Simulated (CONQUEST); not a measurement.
Wanted: the native input for a CONQUEST 1.3 run.

```yaml
Task: single point
Functional: PBE
Potentials_or_basis: PseudoDojo NC PBE, DZP, grid cutoff 120 Ha
k_mesh: 7 × 4 × 3
Occupations: fermi-dirac, width 0.05 eV
Spin: no spin polarisation
Solver: diagonalisation
SCF_tolerance: 1e-06
```

Crystal: ZrAs2.

```
Zr As
1.0
     3.68900    0.00000    0.00000
     0.00000    6.80100    0.00000
     0.00000    0.00000    9.02700
Zr As
4 8
Cartesian
  2.7561 1.9242 3.0978
  0.8996 4.9334 5.8960
  0.9047 1.4884 7.5401
  2.7835 5.2671 1.4630
  2.7797 2.5997 0.4116
  0.9019 4.2198 8.6404
  0.8962 0.8556 4.8119
  2.7851 5.9689 4.1107
  2.7330 2.8896 5.8664
  0.9386 3.9826 3.1388
  0.9136 0.5146 1.3349
  2.7685 6.2661 7.6579
```

The cell isn't the ideal one: atoms moved at random, drawn with an rms of 0.05 Å.

These files were run (other wordings do the same):

Conquest_input

```
IO.Title ZrAs2
IO.Coordinates coords.dat
IO.FractionalAtomicCoords T
IO.Iprint 2
IO.Iprint_init 1
General.NumberOfSpecies 2
General.PseudopotentialType hamann
AtomMove.TypeOfRun static
AtomMove.FullStress T
Grid.GridCutoff 120
DM.SolutionMethod diagon
Diag.MPMesh T
Diag.GammaCentred T
Diag.MPMeshX 7
Diag.MPMeshY 4
Diag.MPMeshZ 3
Diag.kT 0.00183747
minE.SCTolerance 1e-6
SC.MaxIters 100
IO.AtomChargeOutput T
%block ChemicalSpeciesLabel
1 91.220 Zr
2 74.920 As
%endblock
```

coords.dat

```
    6.9711996737     0.0000000000     0.0000000000
    0.0000000000    12.8520273736     0.0000000000
    0.0000000000     0.0000000000    17.0585577270
12
  0.7471060000   0.2829340000   0.3431730000 1 T T T
  0.2438680000   0.7253950000   0.6531550000 1 T T T
  0.2452370000   0.2188550000   0.8352840000 1 T T T
  0.7545440000   0.7744580000   0.1620660000 1 T T T
  0.7535000000   0.3822510000   0.0455930000 2 T T T
  0.2444760000   0.6204640000   0.9571780000 2 T T T
  0.2429360000   0.1258120000   0.5330610000 2 T T T
  0.7549820000   0.8776550000   0.4553770000 2 T T T
  0.7408590000   0.4248780000   0.6498690000 2 T T T
  0.2544310000   0.5855970000   0.3477140000 2 T T T
  0.2476440000   0.0756650000   0.1478800000 2 T T T
  0.7504810000   0.9213530000   0.8483330000 2 T T T
```

Potentials or basis: PseudoDojo NC PBE, DZP, grid cutoff 120 Ha.

Run with:

```console
$ OMP_NUM_THREADS=1 Conquest
```

Results of the run:

```yaml
Pressure: 5.4 GPa
Largest_force: 0.913 eV/Å
Band_gap_on_the_k_mesh: none (metal or under the smearing width)
Mulliken_charges: Zr +0.72, +0.71, +0.68, +0.73; As -0.27, -0.26, -0.32, -0.33, -0.43, -0.46, -0.37, -0.41 e
```

Caveat: Mulliken charges move with the basis; the basis of atomic orbitals isn't converged, which shifts pressures, moduli and gaps.

Run time: 4.4 min on 1 thread of INTEL(R) XEON(R) PLATINUM 8581C CPU @ 2.30GHz (Emerald Rapids), on a shared host, peak memory 2.4 GiB.
